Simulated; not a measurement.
## Calculated field gradients at the nuclei for Cs4TlSbCl12

The cell is a computed structure from the Materials Project (it need not be an observed phase), taken as it stands.

```
CELL_PARAMETERS angstrom
-5.27595 5.27595 10.50621
5.27595 -5.27595 10.50621
5.27595 5.27595 -10.50621
ATOMIC_POSITIONS crystal
Cs 0.87500 0.90157 0.52657
Cs 0.65157 0.12500 0.02657
Cs 0.37500 0.90157 0.02657
Cs 0.87500 0.34843 0.97343
Cs 0.65157 0.62500 0.52657
Cs 0.09843 0.12500 0.47343
Cs 0.37500 0.34843 0.47343
Cs 0.09843 0.62500 0.97343
Tl 0.00000 0.00000 0.00000
Tl 0.75000 0.25000 0.50000
Sb 0.25000 0.75000 0.50000
Sb 0.50000 0.50000 0.00000
Cl 0.00206 0.25409 0.74797
Cl 0.72798 0.50099 0.22699
Cl 0.02202 0.74901 0.27301
Cl 0.49901 0.72600 0.22699
Cl 0.49901 0.27202 0.77301
Cl 0.62571 0.12571 0.50000
Cl 0.74794 0.99591 0.75203
Cl 0.74591 0.99794 0.25203
Cl 0.13612 0.63612 0.50000
Cl 0.87571 0.87571 0.00000
Cl 0.25099 0.97798 0.72699
Cl 0.87429 0.37429 0.50000
Cl 0.50612 0.25409 0.25203
Cl 0.25099 0.52400 0.27301
Cl 0.27400 0.50099 0.77301
Cl 0.00409 0.25206 0.24797
Cl 0.24388 0.99591 0.24797
Cl 0.61388 0.61388 0.00000
Cl 0.12429 0.12429 0.00000
Cl 0.36388 0.86388 0.50000
Cl 0.00409 0.75612 0.75203
Cl 0.47600 0.74901 0.72699
Cl 0.38612 0.38612 0.00000
Cl 0.74591 0.49388 0.74797
```

Sites (sets of like atoms) are named by element and the number of their first atom in this list.

Computed with an electronic-structure code: DFT, PBE, plane waves and PAW, scalar-relativistic, 420 eV cutoff, Γ-centred 4×4×4 k-points, Fermi–Dirac smearing 0.02 eV.

Conventions: |V_zz| ≥ |V_yy| ≥ |V_xx|, η = (V_xx − V_yy)/V_zz, C_Q = eQV_zz/h. Directions are in the Cartesian axes of the cell vectors above, for the atom listed; none is given where the gradient is under 0.02 or η is above 0.95.

(1) Give the quadrupolar parameters of the distinct sites.

## Answers

(1) 

| site | first atom | first shell | V_zz (10²¹ V/m²) | η | direction of V_zz (x, y, z) |
| --- | --- | --- | --- | --- | --- |
| Cs | 1 | 12 Cl at 3.54–3.94 Å | -3.03 | 0.08 | 0.00 0.76 -0.65 |
| Tl | 9 | 6 Cl at 2.61–2.62 Å | -0.63 | 0.00 | 0.00 0.00 1.00 |
| Sb | 11 | 6 Cl at 2.39–2.40 Å | -0.27 | 0.00 | 0.00 0.00 1.00 |
| Cl13 | 13 | 1 Tl at 2.62 Å | 12.64 | 0.02 | 0.00 1.00 0.06 |
| Cl14 | 14 | 1 Sb at 2.40 Å | 24.2 | 0.00 | 0.00 1.00 0.01 |
| Cl18 | 18 | 1 Tl at 2.61 Å | 12.48 | 0.04 | 0.00 0.00 1.00 |
| Cl21 | 21 | 1 Sb at 2.39 Å | 24.5 | 0.00 | 0.00 0.00 1.00 |

An axis of threefold or higher order runs through Tl and Sb, so V_zz lies along it and η is zero. At Cl13 and Cl18 V_zz points along its bond to Tl (within 2°) in each case. At Cl14 and Cl21 V_zz points along its bond to Sb (within 1°) in each case.

The largest force is 0.3 eV/Å, so the atoms aren't at the calculated equilibrium and relaxing them would move these values. Spin–orbit coupling is left out, which by the program's warning shifts gradients at and beside heavy atoms such as Tl by some per cent, and by up to a factor of two. With these PAW files V_zz is typically within 2 to 3 % of all-electron values, but misses above 10 % occur on Sb.

The run took 9.9 min of wall time (9.3 min of CPU time) and 2.7 GiB at its peak, on 1 thread of Intel Xeon Processor @ 2.50GHz (Skylake/Cascade Lake) (x86_64; 62 cores open to the job, memory cap 3.0 GiB, no GPU), a shared host with a load of 0.9 a core.
